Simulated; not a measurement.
Two inputs for BeH2

Cell: a Materials Project structure (computed, not necessarily an observed phase), taken as it stands.

```xyz
18
Lattice="-2.0508 4.4803 3.8179 2.0508 -4.4803 3.8179 2.0508 4.4803 -3.8179" Properties=species:S:1:pos:R:3 pbc="T T T"
Be    2.0508    0.0000    1.9090
Be    0.0000    4.4803    1.9090
Be    2.5505    1.5110    0.0000
Be    1.5511    1.5110    3.8179
Be    0.4997    2.9692    0.0000
Be   -0.4997    2.9692    3.8179
H     0.9235    3.6870    1.1584
H     0.9235    3.6870   -1.1584
H    -0.9235    3.6870    2.6595
H     0.9235    5.2735    2.6595
H     0.9206    6.1695    0.0000
H     1.1302    1.6892    0.0000
H     1.1302   -1.6892    3.8179
H     0.9206    2.7910    3.8179
H     1.1273   -0.7932    1.1584
H     2.9743    0.7932    1.1584
H     1.1273    0.7932    4.9763
H     1.1273    0.7932    2.6595
```

Atoms are numbered from 1 in the order listed; like atoms form one site, named after its first atom.

Reference run. Computed with an electronic-structure code: DFT, PBE, plane waves and PAW, scalar-relativistic, 420 eV cutoff, Γ-centred 8×8×8 k-points, Fermi–Dirac smearing 0.02 eV.

(1) The input is changed as follows: `kpoints.mp_grid.grid`: [8, 8, 8] → [4, 4, 4]; `total_charge`: not typed → -1. What happens to V_zz (10²¹ V/m²) and η?

Results:

(1) 

| site | atom | V_zz reference | η reference | V_zz changed | η changed |
| --- | --- | --- | --- | --- | --- |
| Be1 | 1 | -0.057 | 0.17 | -0.12 | 0.26 |
| Be3 | 3 | 0.042 | 0.91 | -0.086 | 0.23 |
| H7 | 7 | 1.31 | 0.41 | 1.28 | 0.40 |
| H11 | 11 | 1.37 | 0.37 | 1.31 | 0.35 |

The largest change of V_zz along a kept axis is on Be1, from -0.057 to -0.12. On Be3 the largest principal value lies along another axis in the second run, so the two V_zz can't be compared directly. The changed cell holds a charge of -1 on a uniform background, so it isn't the neutral crystal. It has an odd number of electrons and no spin polarisation, so the extra carrier is shared by both spins and spread out, where a real one carries spin and can localise. At these positions the changed run has forces up to 0.4 eV/Å, so its atoms aren't at their own equilibrium. The gap no longer holds the Fermi energy in the changed run, so its gradients also hang on the k-mesh and the smearing. SCF iterations: 6 and 7. In the changed run the k-mesh is coarser than the standard one, so its values aren't converged ones.

Of two timed runs behind this (inputs of 18 atoms), the shorter needed 6.5 s of wall time and the longer 22 s, on one thread of Arm Neoverse V2. Launch command: `dft run input.yaml --threads 1 --pin off --max-ram 2560MiB --backend cpu --events-out ev --progress --plain --runs-dir out`. The hosts were shared, and the program was a development build.
